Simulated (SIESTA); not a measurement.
TaCo:

```
Ta Co
1.0
     3.06840    0.00000    0.00000
     0.00000    3.06840    0.00000
     0.00000    0.00000    3.06840
Ta Co
1 1
Direct
  0.00000 0.00000 0.00000
  0.50000 0.50000 0.50000
```

The cell comes from a database or a generator and needn't be the stable form of this composition.

Base run:

* Program: SIESTA 5.4.2
* Functional: PBEsol
* Potentials or basis: PseudoDojo 0.4 standard (PBEsol files)
* Basis: DZP (energy shift 0.003 Ry; two zetas on semicore shells)
* Grid cutoff: 800 Ry
* Energy shift: 0.003 Ry
* k mesh: 9 × 9 × 9
* Occupations: fermi-dirac, width 0.05 eV
* Spin: collinear spin, zero start
* Starting moments: [0.0, 0.0] μB

Its results: band gap on the k mesh none (metal or under the smearing width); pressure -10.6 GPa; net moment 0.00 μB per cell.

**Question.** The run is repeated on the same cell with these changes: spin from collinear spin, zero start to collinear spin, fm_larger start; moments at the start from [0.0, 0.0] to [0.0, 3.5]. What comes out?

**Answer.** Band gap on the k mesh none (metal or under the smearing width); pressure -6.2 GPa; net moment 1.71 μB per cell; site moments Ta +0.29; Co +1.43 μB.

Caveats: short orbitals over semicore shells can move pressures by several GPa; the basis of atomic orbitals isn't converged, which shifts pressures, moduli and gaps.

Of two timed runs behind this (PBEsol single point; inputs of 2 atoms), the shorter needed 1.8 min of wall time and the longer 2.6 min, on one thread of Arm Neoverse V2. Launch command: `siesta TaCo.fdf > TaCo.out 2>&1`. The hosts were shared with other jobs.
